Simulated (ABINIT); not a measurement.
# SnSe2 (P-3m1) in ABINIT: notebook

One crystal, SnSe2, is run at these levels: PBE, PBE+D3; tasks: relaxation of cell and atoms.

Everything below comes from runs of ABINIT 10.8.3 (patched build). Logs are shortened: lines on timing, memory, paths and dates and some standing lists are left out, and cuts for length are marked. The log counts tension as positive stress, the text compression.

### Step 1. The structure

The structure is trigonal, space group P-3m1 (No. 164). Conventional cell: a = 3.811 Å, b = 3.811 Å, c = 6.136 Å, α = 90.00°, β = 90.00°, γ = 120.00°. Sn (site symmetry -3m) is surrounded by 6 Se at 2.68 Å. Se (site symmetry 3m) is surrounded by 3 Sn at 2.68 Å.

### Step 2. Relaxation of cell and atoms, PBE

File run.py:

```python
import json, os
import numpy as np
from ase.constraints import FixSymmetry
from ase.optimize import BFGS
from ase.filters import FrechetCellFilter
from ase.units import GPa
from ase.calculators.abinit import Abinit, AbinitProfile
from ase import Atoms

atoms = Atoms(['Sn', 'Se', 'Se'],
              cell=[[3.811, 0.0, 0.0], [-1.9055, 3.3004228138, 0.0], [0.0, 0.0, 6.136]],
              scaled_positions=[[0.0, 0.0, 0.0], [0.6666666667, 0.3333333333, 0.751], [0.3333333333, 0.6666666667, 0.249]],
              pbc=True)

profile = AbinitProfile(command='abinit', pp_paths=[os.path.abspath('pseudos')])
params = dict(
    pps='pawxml', xc='PBE',
    chksymtnons=0,
    tolsym=1e-05,
    ecut=598.6505,
    pawecutdg=1197.301,
    pawxcdev=0,
    pawovlp=-1,
    kptopt=1,
    ngkpt=[5, 5, 3],
    nshiftk=1,
    shiftk=[0.0, 0.0, 0.0],
    ixc=11,
    nband=17,
    occopt=3,
    tsmear=0.05,
    nstep=100,
    tolvrs=1e-09,
    prtwf=0,
    prtden=0,
    ecutsm=0.5,
)

atoms.calc = Abinit(profile=profile, directory='run', **params)
atoms.set_constraint(FixSymmetry(atoms, symprec=1e-4))
opt = BFGS(FrechetCellFilter(atoms), trajectory='opt.traj')
converged = opt.run(fmax=0.05, steps=30)
print('converged', converged)
print('cell (A)', np.round(atoms.cell[:], 5).tolist())
energy = atoms.get_potential_energy()
forces = atoms.get_forces()
stress = atoms.get_stress()
print(f'energy {energy:.6f} eV')
print('forces (eV/A)')
print(np.round(forces, 5))
print('stress (GPa, Voigt, tension positive)', np.round(stress / GPa, 4))
json.dump(dict(energy=energy, forces=forces.tolist(), stress=stress.tolist(), cell=atoms.cell.tolist(), frac=atoms.get_scaled_positions(wrap=False).tolist()), open('results.json', 'w'))
```

Potentials or basis: JTH PAW PBE v2.0.

Launch:

```console
$ python run.py
```

Log:

```text
Step          Energy          fmax
BFGS:    0    -2419.165699        1.035204
BFGS:    1    -2419.210291        0.778457
BFGS:    2    -2419.264809        0.133768
BFGS:    3    -2419.266316        0.139958
BFGS:    4    -2419.267961        0.169496
BFGS:    5    -2419.270952        0.166929
BFGS:    6    -2419.274060        0.109920
BFGS:    7    -2419.276117        0.111622
BFGS:    8    -2419.276779        0.142530
BFGS:    9    -2419.277641        0.186197
BFGS:   10    -2419.279611        0.214452
BFGS:   11    -2419.284342        0.216650
BFGS:   12    -2419.288818        0.145755
BFGS:   13    -2419.291784        0.059828
BFGS:   14    -2419.293049        0.008471
converged True
cell (A) [[3.87926, -0.0, -0.0], [-1.93963, 3.35953, -0.0], [0.0, -0.0, 6.92955]]
energy -2419.293049 eV
forces (eV/A)
[[ 0.      0.      0.    ]
 [ 0.     -0.      0.0075]
 [-0.      0.     -0.0075]]
stress (GPa, Voigt, tension positive) [-0.0185 -0.0185 -0.0071  0.      0.     -0.    ]
```

abinit.in:

```text
chksymtnons 0
ecut 598.6505 eV
ecutsm 0.5
ixc 11
kptopt 1
natom 3
nband 17
ngkpt
5 5 3
nshiftk 1
nsppol 1
nstep 100
occopt 3
pawecutdg 1197.301 eV
pawovlp -1
pawxcdev 0
prtden 0
prtwf 0
shiftk
0.0 0.0 0.0
tolsym 1e-05
tolvrs 1e-09
tsmear 0.05 eV
#Definition of the unit cell
acell
1.00000000000000 1.00000000000000 1.00000000000000 Angstrom
rprim
3.87925604995192 -0.00000000000000 -0.00000000000000
-1.93962802497596 3.35953428704284 -0.00000000000000
0.00000000000000 -0.00000000000000 6.92954522722500
chkprim 0 # Allow non-primitive cells
#Definition of the atom types
ntypat 2
znucl 34 50
#Enumerate different atomic species
typat
 2 1 1
pseudos "./pseudos/Se.GGA_PBE-JTH.xml,
./pseudos/Sn.GGA_PBE-JTH.xml"
#Definition of the atoms
xcart
0.00000000000000 0.00000000000000 0.00000000000000
3.66536575320255 2.11619990428993 10.08904399978865
-0.00000000000000 4.23239980857986 3.00589865626702
chkexit 1 # abinit.exit file in the running directory terminates after the current SCF
```

abinit.abo:

```text
.Version 10.8.3 of ABINIT
 Symmetries : space group P-3 m 1 (#164); Bravais hP (primitive hexag.)
================================================================================
 Values of the parameters that define the memory need of the present run
     intxc =       0    ionmov =       0      iscf =      17    lmnmax =      18
     lnmax =       6     mgfft =      60  mpssoang =       3    mqgrid =    3911
     natom =       3  nloc_mem =       2    nspden =       1   nspinor =       1
    nsppol =       1      nsym =      12    n1xccc =       1    ntypat =       2
    occopt =       3   xclevel =       2
       mpw =        3040          nfft =       61440          nkpt =          12
 PAW method is used; the additional fine FFT grid is defined by:
   mgfftf=        80    nfftf =    162000
================================================================================
================================================================================

--------------------------------------------------------------------------------
------------- Echo of variables that govern the present computation ------------
--------------------------------------------------------------------------------
 -outvars: echo values of preprocessed input variables --------
            acell      1.8897261259E+00  1.8897261259E+00  1.8897261259E+00 Bohr
              amu      7.89600000E+01  1.18710000E+02
          chkexit           1
          chkprim           0
      chksymtnons           0
             ecut      2.20000001E+01 Hartree
           ecutsm      5.00000000E-01 Hartree
              ixc          11
         kptrlatt        5    0    0      0    5    0      0    0    3
          kptrlen      3.66536575E+01
            natom           3
            nband          17
            ngfft          32      32      60
          ngfftdg          45      45      80
             nkpt          12
            nstep         100
             nsym          12
           ntypat           2
           occopt           3
        pawecutdg      4.40000002E+01 Hartree
[... 190 lines left out ...]
iteration_state     : {dtset: 1, }
comment             : Components of total free energy in Hartree
kinetic             :  1.85292041403024E+01
hartree             :  4.20572230539466E+01
xc                  : -1.94444946700147E+01
Ewald energy        : -4.89655132007766E+01
psp_core            :  3.75900210052007E+00
local_psp           : -1.07295371297727E+02
PAW spherical_terms :  2.24525715476155E+01
internal            : -8.89073783261337E+01
'-kT*entropy'       : -1.37152293185091E-06
total_energy        : -8.89073796976566E+01
total_energy_eV     : -2.41929304907102E+03
...

--- !EnergyTermsDC
iteration_state     : {dtset: 1, }
comment             : '"Double-counting" decomposition of free energy'
band_energy         : -1.00464010292659E+01
Ewald energy        : -4.89655132007766E+01
psp_core            :  3.75900210052007E+00
xc_dc               : -4.98453577310586E+01
PAW spherical_terms :  1.61908890490070E+01
internal            : -8.89073808115740E+01
'-kT*entropy'       : -1.37152293185091E-06
total_energy_dc     : -8.89073821830969E+01
total_energy_dc_eV  : -2.41929311670330E+03
...

--- !EnergyTermsWithPAWCore
iteration_state     : {dtset: 1, }
comment             : 'Components of total free energy, including PAW core contributions'
Total energy        : -1.10375594704671E+04
Total energy DC     : -1.10375594729525E+04
Total energy (eV)   : -3.00347293963865E+05
Total energy DC (eV): -3.00347294031498E+05
...

 Cartesian components of stress tensor (hartree/bohr^3)
  sigma(1 1)= -6.30078200E-07  sigma(3 2)=  0.00000000E+00
  sigma(2 2)= -6.30078200E-07  sigma(3 1)=  0.00000000E+00
  sigma(3 3)= -2.42519019E-07  sigma(2 1)=  0.00000000E+00

-Cartesian components of stress tensor (GPa)         [Pressure=  1.4737E-02 GPa]
- sigma(1 1)= -1.85375407E-02  sigma(3 2)=  0.00000000E+00
- sigma(2 2)= -1.85375407E-02  sigma(3 1)=  0.00000000E+00
- sigma(3 3)= -7.13515589E-03  sigma(2 1)=  0.00000000E+00

== END DATASET(S) ==============================================================
================================================================================

 -outvars: echo values of variables after computation  --------
            acell      1.8897261259E+00  1.8897261259E+00  1.8897261259E+00 Bohr
           etotal     -8.8907382183E+01
            fcart     -0.0000000000E+00  2.8275476429E-29 -9.0350181040E-21
                      -7.3461842674E-29 -9.8964167501E-29  1.4587022963E-04
                       7.3461842674E-29  7.0688691072E-29 -1.4587022963E-04
            rprim      3.8792560500E+00 -0.0000000000E+00 -0.0000000000E+00
                      -1.9396280250E+00  3.3595342870E+00 -0.0000000000E+00
                       0.0000000000E+00 -0.0000000000E+00  6.9295452272E+00
           strten     -6.3007820018E-07 -6.3007820019E-07 -2.4251901928E-07
                       0.0000000000E+00  0.0000000000E+00  0.0000000000E+00
           xangst      0.0000000000E+00  0.0000000000E+00  0.0000000000E+00
                       1.9396280250E+00  1.1198447623E+00  5.3388921610E+00
                      -7.1780656418E-17  2.2396895247E+00  1.5906530662E+00
             xred      0.0000000000E+00  0.0000000000E+00  0.0000000000E+00
                       6.6666666667E-01  3.3333333333E-01  7.7045346930E-01
                       3.3333333333E-01  6.6666666667E-01  2.2954653070E-01
 Calculation completed.
```

Run time: 4.9 min. Hardware: 1 thread of Arm Neoverse V2, shared host; peak memory 0.14 GiB.

Results:

| Quantity | Value |
| --- | --- |
| Free energy | -2419.2931 eV |
| Relaxed volume | 30.10 Å³/atom |
| Relaxed cell | a = 3.879 Å, b = 3.879 Å, c = 6.930 Å, α = 90.00°, β = 90.00°, γ = 120.00° |
| Space group after relaxing (to 0.05 Å) | P-3m1 (No. 164) |
| Energy gained by relaxing | 42.4 meV/atom |
| Ionic steps | 15 |
| Pressure after relaxing | 0.0 GPa |
| Largest force after relaxing | 0.008 eV/Å |
| Band gap on the k mesh | 0.88 eV, indirect (least direct gap 1.17 eV) |
| Valence electrons inside the program's atomic spheres | Sn 11.82; Se 3.91 |

Forces on the atoms (eV/Å):
```
Sn   0.000  0.000  0.000
Se   0.000  0.000  0.008
Se   0.000  0.000 -0.008
```

The path:
```
step  energy change (eV)  largest force (eV/Å)  pressure (GPa)  volume (Å³)
   1              0.0000                0.7453            5.65        77.18
   2             -0.0446                0.4983            4.20        78.19
   3             -0.0991                0.0876            0.79        81.05
   4             -0.1006                0.1371            0.44        81.47
   5             -0.1023                0.1657            0.12        82.03
   6             -0.1053                0.1625           -0.23        82.93
   7             -0.1084                0.1066           -0.31        83.79
   8             -0.1104                0.0292           -0.23        84.43
   9             -0.1111                0.0152           -0.08        84.52
  10             -0.1119                0.0710            0.17        84.55
  11             -0.1139                0.1061            0.42        84.63
  12             -0.1186                0.1362            0.68        85.47
  13             -0.1231                0.1037            0.69        86.97
  14             -0.1261                0.0361            0.32        88.51
  15             -0.1273                0.0075            0.01        90.31
```

Final structure:
```cif
data_structure
_symmetry_space_group_name_H-M 'P 1'
_symmetry_Int_Tables_number 1
_cell_length_a 3.8793
_cell_length_b 3.8793
_cell_length_c 6.9295
_cell_angle_alpha 90.000
_cell_angle_beta 90.000
_cell_angle_gamma 120.000
_cell_volume 90.31
loop_
_atom_site_label
_atom_site_type_symbol
_atom_site_fract_x
_atom_site_fract_y
_atom_site_fract_z
_atom_site_occupancy
Sn1 Sn 0.00000 0.00000 0.00000 1
Se1 Se 0.66667 0.33333 0.77045 1
Se2 Se 0.33333 0.66667 0.22955 1
```

Levels at points of the mesh, in eV from the valence-band top:
```csv
k point,band 11,band 12,band 13,band 14,band 15,band 16
"(0.00, 0.00, 0.00)",-0.45,-0.11,-0.11,1.08,3.08,4.60
```

Caveat: the volume moved by over 15 %; the log and the count of SCF iterations are those of the last ABINIT call alone; spin-orbit coupling is left out, which moves the levels of the heavy elements; an odd mesh through Γ misses points on the zone boundary, where band edges often lie; this functional lacks dispersion, which binds the layers, so the pressure and a relaxed spacing across them are unreliable, and here the layers came unbound. PBE usually gives volumes a little too large and moduli too small.

### Step 3. Relaxation of cell and atoms, PBE+D3

run.py, as its differences from that of step 2:

```diff
@@ -6,2 +6,4 @@
 from ase.units import GPa
+from ase.calculators.mixing import SumCalculator
+from dftd3.ase import DFTD3
 from ase.calculators.abinit import Abinit, AbinitProfile
@@ -38,3 +40,3 @@
 
-atoms.calc = Abinit(profile=profile, directory='run', **params)
+atoms.calc = SumCalculator([Abinit(profile=profile, directory='run', **params), DFTD3(method='pbe', damping='d3zero')])
 atoms.set_constraint(FixSymmetry(atoms, symprec=1e-4))
```

Potentials or basis: JTH PAW PBE v2.0.

Launch:

```console
$ python run.py
```

Log:

```text
Step          Energy          fmax
BFGS:    0    -2419.854911        0.822463
BFGS:    1    -2419.888086        0.596981
BFGS:    2    -2419.925549        0.068638
BFGS:    3    -2419.925937        0.037531
converged True
cell (A) [[3.85664, -0.0, -0.0], [-1.92832, 3.33995, -0.0], [0.0, -0.0, 6.22765]]
energy -2419.925937 eV
forces (eV/A)
[[ 0.       0.       0.     ]
 [-0.       0.       0.02766]
 [ 0.      -0.      -0.02766]]
stress (GPa, Voigt, tension positive) [-0.2249 -0.2249 -0.0095  0.      0.     -0.    ]
```

abinit.in:

```text
chksymtnons 0
ecut 598.6505 eV
ecutsm 0.5
ixc 11
kptopt 1
natom 3
nband 17
ngkpt
5 5 3
nshiftk 1
nsppol 1
nstep 100
occopt 3
pawecutdg 1197.301 eV
pawovlp -1
pawxcdev 0
prtden 0
prtwf 0
shiftk
0.0 0.0 0.0
tolsym 1e-05
tolvrs 1e-09
tsmear 0.05 eV
#Definition of the unit cell
acell
1.00000000000000 1.00000000000000 1.00000000000000 Angstrom
rprim
3.85663908003140 -0.00000000000000 -0.00000000000000
-1.92831954001570 3.33994741653504 -0.00000000000000
0.00000000000000 -0.00000000000000 6.22765000307591
chkprim 0 # Allow non-primitive cells
#Definition of the atom types
ntypat 2
znucl 34 50
#Enumerate different atomic species
typat
 2 1 1
pseudos "./pseudos/Se.GGA_PBE-JTH.xml,
./pseudos/Sn.GGA_PBE-JTH.xml"
#Definition of the atoms
xcart
0.00000000000000 0.00000000000000 0.00000000000000
3.64399581372951 2.10386196398260 8.76085301819016
-0.00000000000000 4.20772392796521 3.00769989519080
chkexit 1 # abinit.exit file in the running directory terminates after the current SCF
```

abinit.abo:

```text
.Version 10.8.3 of ABINIT
 Symmetries : space group P-3 m 1 (#164); Bravais hP (primitive hexag.)
================================================================================
 Values of the parameters that define the memory need of the present run
     intxc =       0    ionmov =       0      iscf =      17    lmnmax =      18
     lnmax =       6     mgfft =      50  mpssoang =       3    mqgrid =    3515
     natom =       3  nloc_mem =       2    nspden =       1   nspinor =       1
    nsppol =       1      nsym =      12    n1xccc =       1    ntypat =       2
    occopt =       3   xclevel =       2
       mpw =        2677          nfft =       51200          nkpt =          12
 PAW method is used; the additional fine FFT grid is defined by:
   mgfftf=        72    nfftf =    145800
[... 270 lines left out ...]
           etotal     -8.8906122804E+01
            fcart     -0.0000000000E+00 -0.0000000000E+00 -0.0000000000E+00
                      -1.4778530825E-28  8.5323887503E-29  6.7713305528E-04
                       1.4778530825E-28 -8.5323887503E-29 -6.7713305528E-04
            rprim      3.8566390800E+00 -0.0000000000E+00 -0.0000000000E+00
                      -1.9283195400E+00  3.3399474165E+00 -0.0000000000E+00
                       0.0000000000E+00 -0.0000000000E+00  6.2276500031E+00
           strten     -4.6571268273E-05 -4.6571268273E-05 -4.3359813844E-05
                       0.0000000000E+00  0.0000000000E+00  0.0000000000E+00
           xangst      0.0000000000E+00  0.0000000000E+00  0.0000000000E+00
                       1.9283195400E+00  1.1133158055E+00  4.6360437623E+00
                      -7.1362158405E-17  2.2266316110E+00  1.5916062408E+00
             xred      0.0000000000E+00  0.0000000000E+00  0.0000000000E+00
                       6.6666666667E-01  3.3333333333E-01  7.4442907999E-01
                       3.3333333333E-01  6.6666666667E-01  2.5557092001E-01
 Calculation completed.
```

Run time: 72 s. Hardware: 1 thread of Arm Neoverse V2, shared host; peak memory 0.13 GiB.

Results:

| Property | Result |
| --- | --- |
| Free energy | -2419.9260 eV |
| Relaxed volume | 26.74 Å³/atom |
| Relaxed cell | a = 3.857 Å, b = 3.857 Å, c = 6.228 Å, α = 90.00°, β = 90.00°, γ = 120.00° |
| Space group after relaxing (to 0.05 Å) | P-3m1 (No. 164) |
| Energy gained by relaxing | 23.7 meV/atom |
| Ionic steps | 4 |
| Pressure after relaxing | 0.2 GPa |
| Largest force after relaxing | 0.028 eV/Å |
| Band gap on the k mesh | 0.68 eV, indirect (least direct gap 0.98 eV) |
| Valence electrons inside the program's atomic spheres | Sn 11.84; Se 3.92 |
| Dispersion energy per atom | -0.222 eV |

Forces on the atoms (eV/Å):
```
Sn   0.000  0.000  0.000
Se   0.000  0.000  0.028
Se   0.000  0.000 -0.028
```

Stress tensor (GPa, compression positive):
```
0.22 0.00 0.00
0.00 0.22 0.00
0.00 0.00 0.01
```

The path:
| step | energy change (eV) | largest force (eV/Å) | pressure (GPa) | volume (Å³) |
| --- | --- | --- | --- | --- |
| 1 | 0.0000 | 0.7680 | 4.39 | 77.18 |
| 2 | -0.0332 | 0.5415 | 3.17 | 77.96 |
| 3 | -0.0706 | 0.0074 | 0.36 | 80.03 |
| 4 | -0.0710 | 0.0277 | 0.15 | 80.22 |

Final structure:
```cif
data_structure
_symmetry_space_group_name_H-M 'P 1'
_symmetry_Int_Tables_number 1
_cell_length_a 3.8566
_cell_length_b 3.8566
_cell_length_c 6.2276
_cell_angle_alpha 90.000
_cell_angle_beta 90.000
_cell_angle_gamma 120.000
_cell_volume 80.22
loop_
_atom_site_label
_atom_site_type_symbol
_atom_site_fract_x
_atom_site_fract_y
_atom_site_fract_z
_atom_site_occupancy
Sn1 Sn 0.00000 0.00000 0.00000 1
Se1 Se 0.66667 0.33333 0.74443 1
Se2 Se 0.33333 0.66667 0.25557 1
```

Levels at points of the mesh, in eV from the valence-band top:
```csv
k point,band 11,band 12,band 13,band 14,band 15,band 16
"(0.00, 0.00, 0.00)",-0.25,-0.25,-0.05,0.93,3.10,4.65
```

Caveat: the log and the count of SCF iterations are those of the last ABINIT call alone; spin-orbit coupling is left out, which moves the levels of the heavy elements; an odd mesh through Γ misses points on the zone boundary, where band edges often lie.
